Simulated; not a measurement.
The system is MnPd3.

```xyz
4
Lattice="1.4231 0.8216 8.7733 -1.4231 0.8216 8.7733 0.0000 -1.6432 8.7733" Properties=species:S:1:pos:R:3 pbc="T T T"
Pd    0.0000    0.0000   19.6037
Pd    0.0000    0.0000   13.1600
Pd    0.0000    0.0000    6.7162
Mn    0.0000    0.0000    0.0000
```

The cell comes from a database or a generator and needn't be the stable form of this composition.

Base run:

* Program: an electronic-structure code
* Functional: r2SCAN
* Potentials or basis: all-electron LAPW, scalar-relativistic
* Cutoff: 259 eV
* Density cutoff: 1037 eV
* Basis error allowed: 0.002 eV/atom
* k mesh: 11 × 11 × 11
* Occupations: fermi-dirac, width 0.05 eV
* Spin: collinear spin, ferromagnetic start
* Starting moments: [0.0, 0.0, 0.0, 4.0] μB

Its results: pressure -3.1 GPa; net moment 4.91 μB per cell; site moments Pd +0.29, +0.18; Mn +4.11 μB; largest force 0.126 eV/Å.

Question: The run is repeated on the same cell with these changes: functional from r2SCAN to LDA. What comes out?

Answer: Pressure -15.0 GPa; net moment 4.33 μB per cell; site moments Pd +0.25, +0.02; Mn +3.70 μB; largest force 0.038 eV/Å.

Not every run made on this cell is shown here.

Wall times with 4 atoms in the input: LDA band structure, 2 min; r2SCAN band structure, 2.5 min. They ran on 4 threads of Arm Neoverse V2. Each time covers all that its run computed. The hosts were shared, and the program was a development build.
